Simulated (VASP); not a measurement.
# Ba8Zr8HO24 (a cell with a defect) in VASP: a series of runs

Runs on Ba8Zr8HO24 (a cell with a defect). Level: PBE. Tasks: single point, relaxation of cell and atoms.

Program: VASP 6.6.1. These are calculated values, not measurements. Logs are shortened: lines on timing, memory, paths and dates and some standing lists are left out, and cuts for length are marked.

## 1. Starting point

The cell holds a defect, 41 atoms: a = 8.454 Å, b = 8.454 Å, c = 8.454 Å, α = 90.00°, β = 90.00°, γ = 90.00°.

## 2. Single point, PBE

The input, INCAR:

```
  ALGO = Fast
  EDIFF = 1E-6
  ENCUT = 520
  GGA = PE
  ISIF = 2
  ISMEAR = 0
  LASPH = True
  LCHARG = True
  LELF = True
  LREAL = Auto
  LVHAR = True
  LWAVE = False
  NBANDS = 186
  NELECT = 320.0
  NELM = 100
  PREC = Accurate
  SIGMA = 0.02
```

The input, KPOINTS:

```
Automatic mesh
0
Gamma
  2 2 2
  0.5 0.5 0.5
```

The input, POSCAR:

```
Ba8Zr8HO24
1.0
    0.0000000000      0.0000000000     -8.4543252743
    0.0000000000     -8.4543252743      0.0000000000
   -8.4543252743      0.0000000000      0.0000000000
Ba Zr O H
8 8 24 1
Direct
    0.4996136135      0.0000013011      0.5035394147
    1.0082966675     -0.0000505067      0.5144499246
    0.4952494568      0.5000001612      0.5046447660
    1.0042156795      0.5000016989      0.5072902758
    0.4996954651      0.0000002366      0.9965347590
    1.0081929336     -0.0000512164      0.9856087541
    0.4952469729      0.4999986235      0.9953467281
    1.0042943375      0.4999998064      0.9926293025
    0.2468982364      0.2476960529      0.2500016183
    0.7484413948      0.2640671996      0.2499780800
    0.2469877763      0.7522233642      0.2500007903
    0.7485756456      0.7360275123      0.2499800908
    0.2525491900      0.2505272664      0.7500072205
    0.7504144676      0.2506371510      0.7499972847
    0.2525755670      0.7494305926      0.7500071022
    0.7504234571      0.7493563111      0.7499992955
    0.2499242614      0.2502409041      0.0000676577
    0.7496615986      0.2514212466      0.0014017677
    0.2500013817      0.7496651471      0.0000623350
    0.7497414394      0.7486431850      0.0013998752
    0.2499986612      0.2498431195      0.4999364069
    0.7496144038      0.2523466901      0.4985834899
    0.2500600499      0.7500618671      0.4999406650
    0.7497098579      0.7477146662      0.4985864470
    0.2241308370      0.4999405467      0.2501812896
    0.7845465823      0.5000128174      0.2495083796
    0.2782292996      0.9999575041      0.2498183984
    0.7342480681      1.0000203122      0.2504165538
    0.2623121217      0.4999735476      0.7498289685
    0.7400969086      0.5000047742      0.7504423823
    0.2416540568      0.9999708700      0.7501670203
    0.7621956562      1.0000018601      0.7495678004
   -0.0032517083      0.2121550735      0.2500394687
    0.5023494912      0.2703907084      0.2499654238
   -0.0031324794      0.7875833711      0.2500339094
    0.5024301600      0.7295867854      0.2499721659
    0.0015114157      0.2600858056      0.7499671227
    0.5006152310      0.2389969553      0.7500111238
    0.0015409864      0.7398748921      0.7499730368
    0.5006463393      0.7609663446      0.7500035537
    0.8504540299      0.0004087848      0.2501579879
```

Potentials or basis: VASP PAW PBE potentials, release 64 (Ba_sv, Zr_sv, O, H).

Run with:

```console
$ cat potpaw_PBE.64/Ba_sv/POTCAR potpaw_PBE.64/Zr_sv/POTCAR potpaw_PBE.64/O/POTCAR potpaw_PBE.64/H/POTCAR > POTCAR
$ mpirun -np 1 vasp_std > vasp.out
```

OUTCAR:

```text
EDIFF = 1E-6
   ENCUT = 520
   GGA = PE
   ISIF = 2
   ISMEAR = 0
   LASPH = True
   LREAL = Auto
   NELECT = 320.0
   NELM = 100
   PREC = Accurate

 ion  position               nearest neighbor table
   1  0.500  0.000  0.504-  27 2.85  38 2.90  40 2.90  28 2.92  21 2.99  23 2.99  22 3.00  24 3.00
                            31 3.02  32 3.04  34 3.13  36 3.13  13 3.63  15 3.63  14 3.65  16 3.65
   2  0.008  1.000  0.514-  41 2.60  31 2.80  33 2.87  35 2.87  32 2.88  21 2.94  23 2.94  39 2.97
                            37 2.97  24 3.06  22 3.06  27 3.20  28 3.22  15 3.57  13 3.57  16 3.63
   3  0.495  0.500  0.505-  29 2.86  36 2.90  34 2.90  30 2.93  23 2.96  21 2.96  22 3.00  24 3.00
                            40 3.03  38 3.03  25 3.14  26 3.26  15 3.60  13 3.60  10 3.63  12 3.63
   4  0.004  0.500  0.507-  25 2.86  26 2.86  39 2.88  37 2.89  23 2.97  21 2.97  29 2.99  24 3.00
                            22 3.00  30 3.04  35 3.26  33 3.26  15 3.61  13 3.61  16 3.64  14 3.64
   5  0.500  0.000  0.997-  27 2.84  38 2.90  40 2.90  28 2.92  17 2.99  19 2.99  18 3.00  20 3.00
                            31 3.02  32 3.05  34 3.13  36 3.13  13 3.63  15 3.63  14 3.65  16 3.65
   6  0.008  1.000  0.986-  41 2.60  31 2.80  33 2.87  35 2.87  32 2.88  17 2.94  19 2.94  39 2.97
                            37 2.97  20 3.05  18 3.05  27 3.19  28 3.22  15 3.57  13 3.57  16 3.63
   7  0.495  0.500  0.995-  29 2.86  36 2.90  34 2.90  30 2.93  19 2.96  17 2.96  18 3.01  20 3.01
                            40 3.03  38 3.03  25 3.15  26 3.26  15 3.60  13 3.60  10 3.63  12 3.63
   8  0.004  0.500  0.993-  26 2.86  25 2.86  39 2.88  37 2.89  19 2.96  17 2.96  29 3.00  20 3.01
                            18 3.01  30 3.03  35 3.26  33 3.27  15 3.61  13 3.61  16 3.64  14 3.64
   9  0.247  0.248  0.250-  27 2.11  21 2.11  17 2.11  33 2.14  25 2.14  34 2.17   2 3.67   6 3.67
                             4 3.67   8 3.67   1 3.68   5 3.68   3 3.69   7 3.69
  10  0.748  0.264  0.250-  26 2.02  34 2.08  22 2.10  18 2.10  33 2.14  28 2.24  41 2.39   7 3.63
                             3 3.63   4 3.66   8 3.66   5 3.74   1 3.74   6 3.85   2 3.85
  11  0.247  0.752  0.250-  27 2.11  23 2.11  19 2.11  35 2.14  25 2.14  36 2.17   2 3.67   6 3.67
                             4 3.67   8 3.67   1 3.68   5 3.68   3 3.69   7 3.69
  12  0.749  0.736  0.250-  26 2.02  36 2.08  24 2.10  20 2.10  35 2.14  28 2.24   7 3.63   3 3.63
                             4 3.66   8 3.66   5 3.74   1 3.74   6 3.85   2 3.85
  13  0.253  0.251  0.750-  38 2.10  29 2.11  17 2.11  21 2.11  31 2.12  37 2.12   2 3.57   6 3.57
                             7 3.60   3 3.60   8 3.61   4 3.61   1 3.63   5 3.63
  14  0.750  0.251  0.750-  30 2.11  38 2.11  32 2.12  37 2.12  18 2.13  22 2.13   6 3.63   2 3.63
                             4 3.64   8 3.64   5 3.65   1 3.65   7 3.66   3 3.66
  15  0.253  0.749  0.750-  40 2.10  29 2.11  19 2.11  23 2.11  31 2.12  39 2.12   2 3.57   6 3.57
                             7 3.60   3 3.60   8 3.61   4 3.61   1 3.63   5 3.63
  16  0.750  0.749  0.750-  30 2.11  40 2.11  32 2.12  39 2.12  20 2.13  24 2.13   6 3.63   2 3.63
                             4 3.64   8 3.64   5 3.65   1 3.65   7 3.66   3 3.66
  17  0.250  0.250  0.000-   9 2.11  13 2.11   6 2.94   7 2.96   8 2.96   5 2.99
  18  0.750  0.251  0.001-  10 2.10  14 2.13   5 3.00   7 3.01   8 3.01   6 3.05
  19  0.250  0.750  0.000-  11 2.11  15 2.11   6 2.94   7 2.96   8 2.96   5 2.99
  20  0.750  0.749  0.001-  12 2.10  16 2.13   5 3.00   7 3.01   8 3.01   6 3.05
  21  0.250  0.250  0.500-   9 2.11  13 2.11   2 2.94   3 2.96   4 2.97   1 2.99
  22  0.750  0.252  0.499-  10 2.10  14 2.13   3 3.00   1 3.00   4 3.00   2 3.06
  23  0.250  0.750  0.500-  11 2.11  15 2.11   2 2.94   3 2.96   4 2.97   1 2.99
  24  0.750  0.748  0.499-  12 2.10  16 2.13   3 3.00   4 3.00   1 3.00   2 3.06
  25  0.224  0.500  0.250-   9 2.14  11 2.14   4 2.86   8 2.86   3 3.14   7 3.15
  26  0.785  0.500  0.250-  10 2.02  12 2.02   8 2.86   4 2.86   7 3.26   3 3.26
  27  0.278  1.000  0.250-  11 2.11   9 2.11   5 2.84   1 2.85   6 3.19   2 3.20
  28  0.734  0.000  0.250-  41 0.98  12 2.24  10 2.24   1 2.92   5 2.92   2 3.22   6 3.22
  29  0.262  0.500  0.750-  13 2.11  15 2.11   3 2.86   7 2.86   4 2.99   8 3.00
  30  0.740  0.500  0.750-  16 2.11  14 2.11   7 2.93   3 2.93   8 3.03   4 3.04
  31  0.242  1.000  0.750-  15 2.12  13 2.12   6 2.80   2 2.80   5 3.02   1 3.02
  32  0.762  0.000  0.750-  14 2.12  16 2.12   2 2.88   6 2.88   1 3.04   5 3.05
  33  0.997  0.212  0.250-   9 2.14  10 2.14   2 2.87   6 2.87   4 3.26   8 3.27
  34  0.502  0.270  0.250-  10 2.08   9 2.17   7 2.90   3 2.90   5 3.13   1 3.13
  35  0.997  0.788  0.250-  11 2.14  12 2.14   2 2.87   6 2.87   4 3.26   8 3.26
  36  0.502  0.730  0.250-  12 2.08  11 2.17   7 2.90   3 2.90   5 3.13   1 3.13
  37  0.002  0.260  0.750-  13 2.12  14 2.12   8 2.89   4 2.89   2 2.97   6 2.97
  38  0.501  0.239  0.750-  13 2.10  14 2.11   1 2.90   5 2.90   7 3.03   3 3.03
  39  0.002  0.740  0.750-  15 2.12  16 2.12   8 2.88   4 2.88   2 2.97   6 2.97
  40  0.501  0.761  0.750-  15 2.10  16 2.11   1 2.90   5 2.90   7 3.03   3 3.03
  41  0.850  0.000  0.250-  28 0.98  10 2.39   2 2.60   6 2.60

  LATTYP: Found a simple cubic cell.
 ALAT       =     8.4543252743

  Lattice vectors:

 A1 = (   0.0000000000,   0.0000000000,  -8.4543252743)
 A2 = (   0.0000000000,  -8.4543252743,   0.0000000000)
 A3 = (  -8.4543252743,   0.0000000000,   0.0000000000)

Analysis of symmetry for initial positions (statically):
[... 160 lines left out ...]
  0.250000  0.250000  0.250000      2.000000
 -0.250000  0.250000  0.250000      2.000000
 -0.250000 -0.250000  0.250000      2.000000
  0.250000 -0.250000  0.250000      2.000000
   k-points           NKPTS =      4   k-points in BZ     NKDIM =      4   number of bands    NBANDS=    186
   number of dos      NEDOS =    301   number of ions     NIONS =     41
   total plane-waves  NPLWV = 262144
   dimension x,y,z NGX =    64 NGY =   64 NGZ =   64
   dimension x,y,z NGXF=   128 NGYF=  128 NGZF=  128
   ions per type =               8   8  24   1
   NGX,Y,Z   is equivalent  to a cutoff of  12.58, 12.58, 12.58 a.u.
   NGXF,Y,Z  is equivalent  to a cutoff of  25.17, 25.17, 25.17 a.u.
 SYSTEM =  unknown system
   PREC   = accura    normal or accurate (medium, high low for compatibility)
   ISTART =      0    job   : 0-new  1-cont  2-samecut
   ICHARG =      2    charge: 1-file 2-atom 10-const
   ISPIN  =      1    spin polarized calculation?
   LNONCOLLINEAR =      F non collinear calculations
   LSORBIT =      F    spin-orbit coupling
   LASPH  =      T    aspherical Exc in radial PAW
   ENCUT  =  520.0 eV  38.22 Ry    6.18 a.u.  15.72 15.72 15.72*2*pi/ulx,y,z
   NELM   =    100;   NELMIN=  2; NELMDL= -5     # of ELM steps
   EDIFF  = 0.1E-05   stopping-criterion for ELM
   LREAL  =      T    real-space projection
   EDIFFG = 0.1E-04   stopping-criterion for IOM
   NSW    =      0    number of steps for IOM
   IBRION =     -1    ionic relax: 0-MD 1-quasi-New 2-CG
   NFREE  =      0    steps in history (QN), initial steepest desc. (CG)
   ISIF   =      2    stress and relaxation
   ISYM   =      2    0-nonsym 1-usesym 2-fastsym
   POTIM  = 0.5000    time-step for ionic-motion
   TEBEG  =    0.0;   TEEND  =   0.0 temperature during run
   PSTRESS=    0.0 pullay stress
   NELECT =     320.0000    total number of electrons
   NUPDOWN=      -1.0000    fix difference up-down
   EMIN   =  10.00;   EMAX   =-10.00  energy-range for DOS
   EFERMI =   0.00;   METHOD = LEGACY
   ISMEAR =     0;   SIGMA  =   0.02  broadening in eV -4-tet -1-fermi 0-gaus
   EFERMI_NEDOS =   21; number of points for ismear=-14 and -15
   IALGO  =     68    algorithm
   IMIX   =      4    mixing-type and parameters
     AMIX     =   0.40;   BMIX     =  1.00
     AMIX_MAG =   1.60;   BMIX_MAG =  1.00
  volume/ion in A,a.u.               =      14.74        99.46
  Fermi-wavevector in a.u.,A,eV,Ry     =   1.324481  2.502907 23.868034  1.754251
  Thomas-Fermi vector in A             =   2.454013
   LORBIT       =      0    0 simple, 1 ext, 2 COOP (PROOUT), +10 PAW based schemes
   GGA     = PE    functional components
   LHFCALC =     F    Hartree Fock is set to
   AEXX    =    0.0000 exact exchange contribution
   IVDW    =     0    specifies the selected vdW correction
   LEPSILON=     F    determine dielectric tensor
   LRPA    =     F    only Hartree local field effects (RPA)
 non-spin polarized calculation
 RMM-DIIS sequential band-by-band and
 Gauss-broadening in eV      SIGMA  =   0.02
  energy-cutoff  :      520.00
  volume of cell :      604.28
 maximum number of plane-waves:     16257
 NGX is ok and might be reduce to    64
   NGX = 31   NGY = 31   NGZ = 31

 number of electron     319.9999946 magnetization

 Free energy of the ion-electron system (eV)
  ---------------------------------------------------
  ext. energy  EPLUGINS =         0.00000000
  ---------------------------------------------------
  free energy    TOTEN  =      -342.00677879 eV

  energy without entropy =     -342.00677879  energy(sigma->0) =     -342.00677879

 E-fermi :   3.5693     XC(G=0): -10.6349

 val. band max:        3.4461567169   @ k =  -0.2500   0.2500   0.2500
 cond. band min:       7.3736969348   @ k =   0.2500   0.2500   0.2500
 fundamental gap:      3.9275402179
 Fermi energy:         3.5693030982

 k-point     1 :       0.2500    0.2500    0.2500
  band No.  band energies     occupation
      1     -43.7172      2.00000
      2     -43.7136      2.00000
      3     -43.6154      2.00000
      4     -43.6133      2.00000
      5     -43.5309      2.00000
      6     -43.5289      2.00000
[... 689 lines left out ...]
    171       8.7729      0.00000
    172       8.8007      0.00000
 [bands above 172 left out]

------------------------ aborting loop because EDIFF is reached ----------------------------------------

  FORCE on cell =-STRESS in cart. coord.  units (eV):
  Direction    XX          YY          ZZ          XY          YZ          ZX
  --------------------------------------------------------------------------------------
  -------------------------------------------------------------------------------------
  Total       -0.3498031      0.5126459     -5.8841347      0.0018109     -0.0260308     -0.0123197
  in kB       -0.9274646      1.3592246    -15.6011399      0.0048014     -0.0690178     -0.0326644
  external PRESSURE =      -5.0564600 kB  Pullay stress =       0.0000000 kB

 VOLUME and BASIS-vectors are now :
 -----------------------------------------------------------------------------
  energy-cutoff  :      520.00
  volume of cell :      604.28
      direct lattice vectors                 reciprocal lattice vectors
     0.000000000  0.000000000 -8.454325274     0.000000000  0.000000000 -0.118282650
     0.000000000 -8.454325274  0.000000000     0.000000000 -0.118282650  0.000000000
    -8.454325274  0.000000000  0.000000000    -0.118282650  0.000000000  0.000000000

 POSITION                                       TOTAL-FORCE (eV/Angst)
 -----------------------------------------------------------------------------------
     -4.25709     -0.00001     -4.22390         0.015307      0.000140     -0.019797
     -4.34933     -8.45390     -0.07014         0.015878     -0.000060      0.016724
     -4.26643     -4.22716     -4.18700         0.012820      0.000081     -0.012641
     -4.28880     -4.22718     -0.03564         0.010605      0.000112      0.009552
     -8.42503     -0.00000     -4.22459        -0.015043      0.000117     -0.019704
     -8.33266     -8.45389     -0.06927        -0.015393     -0.000168      0.016712
[... 33 lines left out ...]
     -6.34077     -6.43346     -4.23263        -0.000007      0.014088     -0.001854
     -2.11492     -0.00346     -7.19001         0.000430      0.001034     -0.109490
 -----------------------------------------------------------------------------------
    total drift:                               -0.002859      0.000254     -0.002951

  FREE ENERGIE OF THE ION-ELECTRON SYSTEM (eV)
  ---------------------------------------------------
  free  energy   TOTEN  =      -342.0067787944 eV

  energy  without entropy=     -342.0067787944  energy(sigma->0) =     -342.00677879
```

Run time: 11 min. Hardware: 1 thread of Intel Xeon 6975P-C (Granite Rapids), shared host; peak memory 0.79 GiB.

Results:

| Quantity | Value |
| --- | --- |
| Free energy | -342.0068 eV |
| Largest force | 0.109 eV/Å |
| Band gap on the k mesh | 3.93 eV, direct |

Forces in eV/Å, atoms in the order of the input:
```
Ba   0.015  0.000 -0.020
Ba   0.016  0.000  0.017
Ba   0.013  0.000 -0.013
Ba   0.011  0.000  0.010
Ba  -0.015  0.000 -0.020
Ba  -0.015  0.000  0.017
Ba  -0.013  0.000 -0.013
Ba  -0.010  0.000  0.009
Zr   0.000  0.001 -0.001
Zr   0.000  0.012  0.004
Zr   0.000 -0.001  0.000
Zr   0.000 -0.012  0.005
Zr   0.000 -0.003 -0.002
Zr   0.000  0.003  0.002
Zr   0.000  0.003 -0.002
Zr   0.000 -0.003  0.002
O   -0.002  0.000 -0.001
O   -0.004  0.000 -0.005
O   -0.002  0.000 -0.001
O   -0.005 -0.001 -0.004
O    0.002  0.000 -0.001
O    0.002  0.004 -0.005
O    0.001  0.000 -0.001
O    0.002 -0.003 -0.003
O    0.001  0.000 -0.033
O    0.002  0.000  0.032
O    0.000  0.000  0.040
O    0.000  0.000  0.090
O   -0.001  0.000  0.012
O    0.000  0.000 -0.008
O    0.000  0.000 -0.029
O    0.000  0.000  0.013
O   -0.001 -0.032  0.009
O    0.000  0.023  0.001
O    0.000  0.032  0.011
O    0.000 -0.023  0.002
O    0.001  0.007  0.001
O    0.000 -0.015 -0.003
O    0.001 -0.007  0.001
O    0.000  0.014 -0.002
H    0.000  0.001 -0.109
```

Caveat: the cell carries a net charge on a neutralising background, which shifts energy and pressure; the cell is charged against a uniform background, so pressure and absolute levels hang on convention; spin-orbit coupling is left out, which moves the levels of the heavy elements. PBE gaps usually lie below the measured ones, often by a third to a half.

## 3. Single point, PBE

The input, INCAR:

```
PREC     = Accurate       # precision mode
ENCUT    = 520            # plane-wave cutoff, eV
EDIFF    = 1E-6           # SCF threshold, eV
ISMEAR   = 0              # smearing method
SIGMA    = 0.1            # smearing width, eV
LREAL    = F              # projectors in reciprocal space
LASPH    = T              # aspherical terms in the spheres
NELM     = 100            # most SCF steps
ALGO     = Fast           # electronic algorithm
ISIF     = 2              # what is computed and relaxed
LWAVE    = F              # write WAVECAR
LCHARG   = F              # write CHGCAR
GGA      = PE             # functional
NBANDS   = 28             # bands
```

The input, KPOINTS:

```
Automatic mesh
0
Gamma
  4 4 4
```

The input, POSCAR:

```
BaZrO3
1.0
    4.1913400000      0.0000000000      0.0000000000
    0.0000000000      4.1913400000      0.0000000000
    0.0000000000      0.0000000000      4.1913400000
Ba Zr O
1 1 3
Direct
    0.0000000000      0.0000000000      0.0000000000
    0.5000000000      0.5000000000      0.5000000000
    0.0000000000      0.5000000000      0.5000000000
    0.5000000000      0.0000000000      0.5000000000
    0.5000000000      0.5000000000      0.0000000000
```

Potentials or basis: VASP PAW PBE potentials, release 64 (Ba_sv, Zr_sv, O).

Run with:

```console
$ cat potpaw_PBE.64/Ba_sv/POTCAR potpaw_PBE.64/Zr_sv/POTCAR potpaw_PBE.64/O/POTCAR > POTCAR
$ mpirun -np 1 vasp_std > vasp.out
```

Wall time 23 s (1 thread of Intel Xeon 6975P-C (Granite Rapids), shared host); peak memory 0.18 GiB.

It converged, with:

```
Free energy            : -41.6761 eV
Pressure               : 5.1 GPa
Band gap on the k mesh : 3.18 eV, indirect (least direct gap 3.41 eV)
```

Levels at points of the mesh, in eV from the valence-band top:
```csv
k point,band 16,band 17,band 18,band 19,band 20,band 21,band 22,band 23,band 24,band 25
"(0.00, 0.00, 0.00)",-0.98,-0.98,-0.22,-0.22,-0.22,3.18,3.18,3.18,4.65,4.65
"(0.50, 0.00, 0.00)",-1.73,-1.73,-1.68,-0.45,-0.45,3.63,5.70,5.70,6.43,6.69
"(0.50, 0.50, 0.00)",-2.40,-0.93,-0.93,-0.79,-0.08,5.67,5.67,6.46,6.50,7.71
"(0.50, 0.50, 0.50)",-2.54,-2.54,0.00,0.00,0.00,5.98,5.98,5.98,6.99,6.99
```

Caveat: spin-orbit coupling is left out, which moves the levels of the heavy elements. A k mesh can miss the band edges.

## 4. Single point, PBE

The input, INCAR:

```
SYSTEM = BaZrO3
  ALGO = Fast
  EDIFF = 1E-6
  ENCUT = 520
  GGA = PE
  ISIF = 2
  ISMEAR = 0
  LASPH = .TRUE.
  LCHARG = .TRUE.
  LELF = .TRUE.
  LREAL = .FALSE.
  LVHAR = .TRUE.
  LWAVE = .FALSE.
  NBANDS = 28
  NELM = 60
  PREC = Accurate
  SIGMA = 0.02
```

The input, KPOINTS:

```
k-points
0
G
  6 6 6
  0 0 0
```

POSCAR: that of step 3 with these lines changed.

```diff
@@ -2,5 +2,5 @@
 1.0
-    4.1913400000      0.0000000000      0.0000000000
-    0.0000000000      4.1913400000      0.0000000000
-    0.0000000000      0.0000000000      4.1913400000
+    4.2271626521      0.0000000000      0.0000000000
+    0.0000000000      4.2271626521      0.0000000000
+    0.0000000000      0.0000000000      4.2271626521
 Ba Zr O
```

Run with:

```console
$ cat potpaw_PBE.64/Ba_sv/POTCAR potpaw_PBE.64/Zr_sv/POTCAR potpaw_PBE.64/O/POTCAR > POTCAR
$ mpirun -np 1 vasp_std > vasp.out
```

Run time: 54 s. Hardware: 1 thread of Intel Xeon Platinum 8488C (Sapphire Rapids), shared host; peak memory 0.2 GiB.

It converged, with:

| Quantity | Value |
| --- | --- |
| Free energy | -41.7234 eV |
| Pressure | 0.9 GPa |
| Band gap on the k mesh | 3.13 eV, indirect (least direct gap 3.38 eV) |

Levels at points of the mesh, in eV from the valence-band top:
```
           k point  band 18  band 19  band 20  band 21  band 22  band 23
(0.00, 0.00, 0.00)    -0.25    -0.25    -0.25     3.13     3.13     3.13
(0.50, 0.00, 0.00)    -1.61    -0.49    -0.49     3.55     5.54     5.54
(0.50, 0.50, 0.00)    -0.93    -0.85    -0.07     5.52     5.52     6.32
(0.50, 0.50, 0.50)     0.00     0.00     0.00     5.88     5.88     5.88
```

Caveat: spin-orbit coupling is left out, which moves the levels of the heavy elements.

(Part 1 of 2 ends here.)
